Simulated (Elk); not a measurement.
Runs of Elk 11.2.3 (patched build) on MgS (Niningerite). It takes space group Fm-3m (No. 225, cubic). The conventional cell has a = 5.203 Å, b = 5.203 Å, c = 5.203 Å, α = 90.00°, β = 90.00°, γ = 90.00°. Around S (site symmetry m-3m) lie 6 Mg at 2.60 Å. Mg (site symmetry m-3m) is surrounded by 6 S at 2.60 Å. 

```tsv
task	level	potentials or basis	k mesh	smearing	band path	tasks	muffin-tin radii	gmaxvr	lmaxapw	rgkmax	mesh quality	gap on the mesh (eV)
band structure	TB-mBJ	APW+lo	9 × 9 × 9	fermi-dirac 0.05 eV	G-X-W-K-G-L-U-W-L-K	[0, 21]	Mg 2.2, S 2.2 bohr	14	9	8	not flagged	4.13
band structure	LDA	APW+lo	9 × 9 × 9	fermi-dirac 0.05 eV	G-X-W-K-G-L-U-W-L-K	[0, 21]	Mg 2.2, S 2.2 bohr	14	9	8	not flagged	2.69
single point	PBE	APW+lo converged	9 × 9 × 9	fermi-dirac 0.05 eV	-	[0, 33, 43, 53]	Mg 2.2, S 2.2 bohr	20	10	10	not flagged	2.92
single point	BHandHLYP	APW+lo	4 × 4 × 4	fermi-dirac 0.1 eV	-	[0, 5]	S 2.2, Mg 2.2 bohr	14	9	8	coarse	(a)
band structure	PBEsol	APW+lo	9 × 9 × 9	fermi-dirac 0.05 eV	G-X-W-K-G-L-U-W-L-K	[0, 21]	Mg 2.2, S 2.2 bohr	14	9	8	not flagged	2.84
band structure	PBE	APW+lo	9 × 9 × 9	fermi-dirac 0.05 eV	G-X-W-K-G-L-U-W-L-K	[0, 21]	Mg 2.2, S 2.2 bohr	14	9	8	not flagged	2.92
```

Alike in all rows: no spin polarisation; cell as given.

Question: Estimate the missing entries.

Answer: (a) 7.27.

Caveats: some runs use coarse meshes; the mesh misses the band edges, which the band path finds closer together (some runs); this is a model potential without an energy functional, so only levels have meaning (some runs); an odd mesh through Γ misses points on the zone boundary, where band edges often lie (some runs); totals and gaps of exact exchange converge slowly with the mesh (some runs).

Not every run made on this cell is shown here.

Wall time of the runs with 2 atoms in the input: LDA band structure, 8.1 s on 2 threads; PBEsol band structure, 8.3 s on 2 threads; PBE band structure, 8.4 s on 2 threads; PBE single point, 28 s on 4 threads; TB-mBJ band structure, 33 s on 2 threads; BHandHLYP single point, 60 s on 4 threads. They ran on various AMD EPYC, Arm Neoverse and Intel Xeon processors. Launch command of the longest: `OMP_NUM_THREADS=4 elk`. The times give a sense of scale, and aren't a controlled comparison. The hosts were shared with other jobs.
